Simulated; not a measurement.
# ZnO with iodine replacing O — gradients around a point defect

Defect: iodine replacing O, cell charge +1, 32 atoms; a supercell of ZnO (wurtzite type, P6_3mc) built from a structure deposited in the COD, with the ions relaxed around the defect (PBE).

Space group P3m1 (No. 156); a = 6.4986, c = 10.4114 Å, γ = 120.00°.

| site | Wyckoff | site symmetry | x | y | z |
| --- | --- | --- | --- | --- | --- |
| Zn1 | 3d | .m. | 0.8080 | 0.1920 | 0.2748 |
| Zn2 | 3d | .m. | 0.8236 | 0.1764 | 0.7382 |
| Zn7 | 1b | 3m. | 0.3333 | 0.6667 | 0.2416 |
| Zn8 | 1b | 3m. | 0.3333 | 0.6667 | 0.7661 |
| Zn9 | 1a | 3m. | 0.0000 | 0.0000 | 0.9146 |
| Zn10 | 1a | 3m. | 0.0000 | 0.0000 | 0.5084 |
| Zn11 | 3d | .m. | 0.9925 | 0.4962 | 0.9999 |
| Zn12 | 3d | .m. | 0.0159 | 0.5080 | 0.5050 |
| I | 1a | 3m. | 0.0000 | 0.0000 | 0.1610 |
| O18 | 1a | 3m. | 0.0000 | 0.0000 | 0.7006 |
| O19 | 3d | .m. | 0.9966 | 0.4983 | 0.1921 |
| O20 | 3d | .m. | 0.0139 | 0.5069 | 0.6905 |
| O25 | 3d | .m. | 0.8319 | 0.1681 | 0.4569 |
| O26 | 3d | .m. | 0.8263 | 0.1737 | 0.9275 |
| O31 | 1b | 3m. | 0.3333 | 0.6667 | 0.4317 |
| O32 | 1b | 3m. | 0.3333 | 0.6667 | 0.9536 |

One atom of each set is listed.

The numbers come from a DFT calculation (PBE, plane waves and PAW, scalar-relativistic, 420 eV cutoff, Γ-centred 3×3×2 k-points, Fermi–Dirac smearing 0.01 eV, cell charge +1).

C_Q = eQV_zz/h, which is 24.18 MHz for Q = 1 b and V_zz = 10²¹ V/m²; η = (V_xx − V_yy)/V_zz.

Moments used: Q(127I) = -688.2 mb; Q(67Zn) = 122.0 mb; Q(17O) = -25.58 mb.

The last gradient column comes from a run on the pure host: its own cell of 4 atoms at the same lattice, PBE, 12×12×7 k-points, ions relaxed with PBE. Small differences can come from the two k-meshes. Its pressure is 5 GPa.

(1) List the sites by distance from the defect with their parameters.

## Answers

(1) The run is not spin-polarised.

```
site  atoms alike  distance (Å)  to the next image (Å)  V_zz (10²¹ V/m²)     η  C_Q (MHz)  V_zz (η) in the pure host
   I            1          0.00                   6.50              8.39  0.00       -140             O -0.27 (0.00)
 Zn1            3          2.46                   4.90              8.20  0.20       24.2                0.52 (0.00)
 Zn9            1          2.56                   6.99              7.39  0.00       21.8                0.52 (0.00)
 O26            3          3.12                   5.47             -3.80  0.94       2.35               -0.27 (0.00)
 O19            3          3.27                   3.27              4.64  0.78      -2.87               -0.27 (0.00)
 O25            3          3.62                   5.83             -2.28  0.87       1.41               -0.27 (0.00)
 Zn8            1          5.57                   5.57             -1.99  0.00      -5.87                0.52 (0.00)
 O20            3          5.88                   5.88              1.01  0.63     -0.622               -0.27 (0.00)
```

The nearest sites are listed, then the nearest (where missing) and the farthest of each element: 8 of 16 sites, with |V_zz| up to 3.78 on the others.

Against the pure host, among the host's own atoms, the gradient tensor moves most on Zn1 at 2.46 Å, by 8.41 along its most changed direction (V_zz from 0.52 to 8.20, now along another axis); on O20, the farthest listed (5.88 Å), it moves by 0.90. On Zn1, O19, O25 and O20 the largest value lies along another axis than in the host, so the two V_zz can't be compared directly. On Zn8 the defect's part outweighs the host's, and V_zz turns sign along the same axis.

The impurity has 4 Zn at 2.46–2.56 Å.

The defect repeats with the cell of 32 atoms, so it feels its images. O19, Zn8 and O20 lie about as near to a second image as to the first, so V_zz and η there (zeros too) aren't those beside a lone defect. The relaxation keeps the site symmetry 3m of the start, so the impurity can move only along its axis; a start off the site could end lower. A uniform background compensates the cell's charge. Without spin–orbit coupling the gradients at and beside I can be off by some per cent, at some sites by more. With a gap of 0.8 eV on this mesh, small gradients can still move by 0.1 × 10²¹ V/m² or more as the k-mesh gets denser. The cell keeps the host's lattice, and with the defect in it the PBE pressure is 13 GPa (in a charged cell this depends on the convention for the mean potential). Where η is near 1 the sign of V_zz means little.

Of two timed runs behind this (inputs of 4 to 32 atoms), the shorter took 39 s of wall time and the longer 7.1 min, on one thread of Arm Neoverse N1 or Arm Neoverse V1. Launch command: `dft run input.yaml --threads 1 --pin off --max-ram 3072MiB --backend cpu --events-out ev --progress --plain --runs-dir out`. The machines were shared, and the program was a development build.
